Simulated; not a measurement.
## SiO₂, one structure, two calculations

Cell: a computed structure from the Materials Project (it need not be an observed phase), ions relaxed with PBE at fixed cell.

Space group R-3:H (No. 148); a = 12.4918, c = 7.1126 Å, γ = 120.00°.

```
site  Wyckoff  site symmetry       x       y       z
  Si      18f              1  0.5863  0.6878  0.6254
  O7      18f              1  0.9561  0.6036  0.5843
  O8      18f              1  0.4386  0.1972  0.3989
```

One atom of each set is listed; the run and its k-mesh use a cell of 18 atoms with edges of 7.59, 7.59, 7.59 Å.

First run. Method: Kohn–Sham DFT, PBE, plane waves and PAW, scalar-relativistic, 420 eV cutoff, Γ-centred 4×4×4 k-points, Fermi–Dirac smearing 0.02 eV.

| site | V_zz (10²¹ V/m²) | η |
| --- | --- | --- |
| Si | -0.69 | 0.11 |
| O7 | 9.65 | 0.17 |
| O8 | 9.53 | 0.22 |

Second run. The same atoms and settings, except that the cutoff is 300 eV.

Task: What does the second run give?

Result: 

| site | V_zz | η | change of V_zz |
| --- | --- | --- | --- |
| Si | -0.70 | 0.11 | -0.01 |
| O7 | 9.21 | 0.17 | -0.44 |
| O8 | 9.09 | 0.23 | -0.44 |

The largest change of V_zz is on O8, from 9.53 to 9.09. In per cent, |V_zz| changes by +2 on Si, -5 on O (all sites that start above 0.5).

Of two timed runs behind this (inputs of 18 atoms), the shorter needed 8.4 s of wall time and the longer 40 s, on one thread of Intel Xeon 6975P-C (Granite Rapids). Launch command: `dft run input.yaml --threads 1 --pin off --max-ram 2560MiB --backend cpu --events-out ev --progress --plain --runs-dir out`. The hosts were shared, so the times are rough. The program was a development build.
